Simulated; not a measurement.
CsMgAsH12O10: field gradients at two levels of theory

Cell: a Materials Project structure (computed, not necessarily an observed phase) whose atoms were relaxed with PBE, the cell held.

Space group F-43m (No. 216); a = 10.1317 Å.

| site | Wyckoff | site symmetry | x | y | z |
| --- | --- | --- | --- | --- | --- |
| Cs | 4c | -43m | 0.7500 | 0.2500 | 0.7500 |
| Mg | 4a | -43m | 0.0000 | 0.0000 | 0.0000 |
| H | 48h | ..m | 0.4430 | 0.2623 | 0.5570 |
| As | 4d | -43m | 0.2500 | 0.7500 | 0.2500 |
| O16 | 24f | 2.mm | 0.5000 | 0.2051 | 0.5000 |
| O22 | 16e | .3m | 0.6525 | 0.3475 | 0.3475 |

One atom of each set is listed; the run and its k-mesh use a cell of 25 atoms with edges of 7.16, 7.16, 7.16 Å.

First run. Method: Kohn–Sham DFT, PBE, plane waves and PAW, scalar-relativistic, 420 eV cutoff, Γ-centred 4×4×4 k-points, Fermi–Dirac smearing 0.02 eV.

| site | V_zz (10²¹ V/m²) | η |
| --- | --- | --- |
| H | 2.75 | 0.16 |
| O16 | -12.24 | 0.75 |
| O22 | 12.50 | 0.00 |

Second run. The same atoms and settings, except that spin–orbit coupling is included (fully relativistic PAW files).

Problem. Given the first result, estimate the second.

Solution. 

| site | V_zz | η | change of V_zz |
| --- | --- | --- | --- |
| H | 2.75 | 0.16 | 0.00 |
| O16 | -12.24 | 0.75 | 0.00 |
| O22 | 12.50 | 0.00 | 0.00 |

No V_zz moves by more than 0.01. Sites without a gradient aren't listed.

The lattice is static: at room temperature water may turn and average the couplings of its hydrogen.

Time and hardware: of two timed runs behind this (inputs of 25 atoms), the shorter needed 40 s of wall time and the longer 2.8 min, on one thread of Intel Xeon Platinum 8259CL (Skylake/Cascade Lake). Launch command: `dft run input.yaml --threads 1 --pin off --max-ram 2560MiB --backend cpu --events-out ev --progress --plain --runs-dir out`. The hosts were shared with other jobs. The program was a development build.
